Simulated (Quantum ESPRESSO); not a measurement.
Runs of Quantum ESPRESSO 7.5 on Mg2Ge. It takes space group Fm-3m (No. 225, cubic). Conventional cell: a = 6.378 Å, b = 6.378 Å, c = 6.378 Å, α = 90.00°, β = 90.00°, γ = 90.00°. Around Ge (site symmetry m-3m) lie 8 Mg at 2.76 Å. Mg (site symmetry -43m) is surrounded by 4 Ge at 2.76 Å. 

```tsv
task	level	potentials or basis	k mesh	form of the LDA correlation	mesh quality	gap on the mesh (eV)	pressure (GPa)
dielectric tensor	WC	GBRV 1.5 PBE	4 × 4 × 4, shifted	-	not flagged	-	-0.3
dielectric tensor	BLYP	GBRV 1.5 PBE	4 × 4 × 4, shifted	-	not flagged	-	(b)
dielectric tensor	LDA	GBRV 1.5 LDA	6 × 6 × 6	PZ81	not flagged	(a)	-2.4
dielectric tensor	PBE	GBRV 1.5 PBE	4 × 4 × 4, shifted	-	not flagged	-	0.9
dielectric tensor	LDA	GBRV 1.5 LDA	10 × 10 × 10	PZ81	not flagged	0.14	-2.4
phonons	LDA	GBRV 1.5 LDA	2 × 2 × 2	PZ81	coarse	-	-2.4
dielectric tensor	PBEsol	GBRV 1.5 PBEsol	4 × 4 × 4, shifted	-	not flagged	-	-0.5
dielectric tensor	AM05	GBRV 1.5 PBE	4 × 4 × 4, shifted	-	not flagged	-	-0.4
```

Alike in all rows: no spin polarisation; cell as given; cutoff (eV) 612; smearing fermi-dirac 0.05 eV.

Q: Estimate the missing entries.

A: (a) 0.13; (b) 2.1.

Caveats: some runs use coarse meshes; the gap on the mesh is small and may close between mesh points, in which case fixed occupations spoil the response (some runs); the potentials were made for another functional, which shifts forces and pressure (some runs); the gap is small at this level, which inflates the dielectric constant (some runs); on a mesh that holds Γ this program's dielectric tensor can be off by some percent beyond the error of the mesh (some runs); the mesh is thin for the phonons of a metal (some runs).

A k mesh can miss the band edges, and the runs leave out spin-orbit coupling on Ge.

Cost: 8 timed runs behind this took 1.9 to 5.7 min of wall time each (median 3.6 min), on one thread of AMD EPYC 7R43 (Zen 3) or Intel Xeon 6975P-C (Granite Rapids). For example: LDA phonon run, 1.9 min. The hosts were shared with other jobs, which can slow a run.
